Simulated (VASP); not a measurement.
Here is a VASP 6.6.1 calculation.

File INCAR:

```
PREC = Accurate
ENCUT = 520
EDIFF = 1E-7
ISMEAR = 0
SIGMA = 0.15
LREAL = F
LASPH = T
NELM = 100
ALGO = Fast
ISIF = 2
LWAVE = F
LCHARG = F
GGA = PS
NBANDS = 21
```

Contents of KPOINTS:

```
regular mesh
0
Gamma
  16 16 16
```

The input POSCAR:

```
InRh
1.0
    3.3027137374      0.6248377341      0.6248377341
    0.6248377341      3.3027137374      0.6248377341
    0.6248377341      0.6248377341      3.3027137374
In Rh
1 1
Direct
    0.5000000000      0.5000000000      0.5000000000
    0.0000000000      0.0000000000      0.0000000000
```

Potentials or basis: VASP PAW PBE potentials, release 64 (In_d, Rh_pv).

The run is started by

```sh
$ cat potpaw_PBE.64/In_d/POTCAR potpaw_PBE.64/Rh_pv/POTCAR > POTCAR
$ mpirun -np 1 vasp_std > vasp.out
```

Problem. Predict the pressure.

Solution. 20.9 GPa.

Problem. What does it give for the band gap on the k mesh?

Solution. None (metal or under the smearing width).

Stress tensor (GPa, compression positive):
```
20.85 -3.89 -3.89
-3.89 20.85 -3.89
-3.89 -3.89 20.85
```

Caveat: so large a pressure means that the cell lies far from this level's equilibrium, or that cutoff or potentials fall short; the potentials were made for another functional, which shifts forces and pressure.

Time and hardware: the PBEsol single point behind this (2 atoms in its input) took 3.2 min of wall time on one MPI rank of Intel Xeon 6975P-C (Granite Rapids). The host was shared with other jobs.
